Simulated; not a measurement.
A run of the program is set up as follows.

File input.yaml:

```yaml
crystal:
  lattice:
    - [0.0, 2.625, 2.625]
    - [2.625, 0.0, 2.625]
    - [2.625, 2.625, 0.0]
  atoms:
    - { symbol: Zr, position: [0.0, 0.0, 0.0] }
    - { symbol: S, position: [0.5, 0.5, 0.5] }
hamiltonian:
  xc: pbe
  pseudopotentials: { kind: paw }
kpoints:
  mp_grid: { grid: [9, 9, 9] }
scf:
  occupations: { method: gaussian, width: 0.023 }
output:
  forces: true
  stress: true
  eigenvalues: true
  write_density: true
  write_potential: true
  elf: true
  volumetric_format: npy
```

Potentials or basis: built-in PAW.

Command:

```sh
$ dft run input.yaml --threads 2 --pin off --max-ram 5632MiB --backend cpu --events-out ev --progress --plain --runs-dir out
```

Q: Predict the band gap on the k mesh.

A: None (metal or under the smearing width).

Q: Predict the pressure.

A: -1.7 GPa.

Timing: a run of the PBE single point behind this (2 atoms in its input) needed 1.2 s of wall time on 2 threads of Arm Neoverse V1, with a peak memory of 0.3 GiB. The host was shared, so the time is rough. The program was a development build.
